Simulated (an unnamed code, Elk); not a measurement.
Convergence of CsAu

```xyz
2
Lattice="4.2580 0.0000 0.0000 0.0000 4.2580 0.0000 0.0000 0.0000 4.2580" Properties=species:S:1:pos:R:3 pbc="T T T"
Cs    2.1290    2.1290    2.1290
Au    0.0000    0.0000    0.0000
```

Atoms are numbered in the order listed.

The cell is a measured one (Crystallography Open Database entry 1517937); the temperature and pressure of the measurement aren't taken into account, and nothing was relaxed.

No spin–orbit coupling, which matters for the heavy atoms here.

Sphere radii of the base run: Cs 2.80, Au 2.80 bohr.

Computed with DFT, PBE, all-electron APW+lo, Dirac cores, scalar-relativistic bands in Elk 11.2.3 with local patches.

The runs use a Γ-centred 8×8×8 k mesh, Fermi–Dirac smearing of 0.0272 eV, R·Kmax = 8 on the mean sphere radius, lmax = 10, no spin polarisation; Elk's stock basis has no local orbital for empty d or f shells, so empty levels can lie too high; the unnamed code's LAPW agrees with Elk's plain run of this crystal within 0.15 eV in the gap (where the two part, Elk's levels and gaps are left out). One setting is then changed at a time.

| basis extension | free energy less the base's (meV/atom) | gap on the mesh (eV) | Cs1 1s below the valence-band top (eV) | charge in the sphere of Cs1 (e) | loops | basis size at Γ |
| --- | --- | --- | --- | --- | --- | --- |
| as above (base) | 0.0 | 1.009 | 35767.05 | 53.030 | 18 | 259 |
| nxoapwlo = 1 (LAPW in place of APW) | 27.5 | 0.986 | 35767.16 | 53.030 | 18 | 259 |
| linearisation energies follow the Fermi level | -0.6 | 1.003 | 35767.07 | 53.029 | 18 | 259 |

Wall-clock with 2 atoms in the input: unnamed code, 29 s, on one thread (processor not recorded). Time covers all that its run computed. The unnamed code was a development build.
